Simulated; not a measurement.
**Stress against strain in Se**

```xyz
6
Lattice="5.6810 3.2799 1.4763 -5.6810 3.2799 1.4763 0.0000 -6.5599 1.4763" Properties=species:S:1:pos:R:3 pbc="T T T"
Se    0.6712   -4.5696    2.0098
Se    3.6218    2.8661    2.0098
Se   -4.2930    1.7035    2.0098
Se   -0.6712    4.5696    2.4192
Se   -3.6218   -2.8661    2.4192
Se    4.2930   -1.7035    2.4192
```

Atoms are numbered in the order listed.

The cell is COD entry 9013138, as deposited and not checked against the literature; nothing was relaxed.

Method: DFT, PBEsol, all-electron LAPW, scalar-relativistic.

The runs use a Γ-centred 6×6×6 k mesh, Fermi–Dirac smearing of 0.01 eV, basis error target 1 meV/atom, no spin polarisation.

The strain is applied along the Cartesian axes of the cell as listed (γ is the engineering shear, twice εxy = εyz = εzx). Fractional coordinates are held (clamped ions).

σ is the change of stress from the unstrained cell, whose pressure is 0.10 GPa (positive in compression); in σ tension is positive, so slopes are stress–strain coefficients at that pressure.

Only quantities that a quadratic follows smoothly over the whole series are listed; rougher ones are left out.

| γ | σxy (GPa) | σyz (GPa) |
| --- | --- | --- |
| -0.0300 | -1.07 | -0.51 |
| -0.0200 | -0.72 | -0.33 |
| -0.0100 | -0.36 | -0.16 |
| 0.0000 | 0.00 | 0.00 |
| 0.0100 | 0.36 | 0.15 |
| 0.0300 | 1.09 | 0.41 |

(1) Fit the series and read off the stiffness at zero strain.

(2) One run, at γ = 0.0200, is withheld. Predict its row.

Results:

(1) Least-squares fits y = p0 + p1 x + p2 x² to the rows give σxy (GPa): p1 = 36, p2 = 12; σyz (GPa): p1 = 15.4, p2 = -56.

(2) The fits give 0.72, 0.29; the run gave 0.73, 0.29.

Timing: 7 timed runs behind this (inputs of 6 atoms) took 3.3 to 6.5 min of wall time each (median 5.4 min), on 2 threads of Arm Neoverse V1 or Arm Neoverse V2. Launch command: `dft run input.yaml --threads 2 --pin off --max-ram 8192MiB --backend cpu --events-out ev --progress --plain --runs-dir out`. The hosts were shared, so the times are rough. The program was a development build.
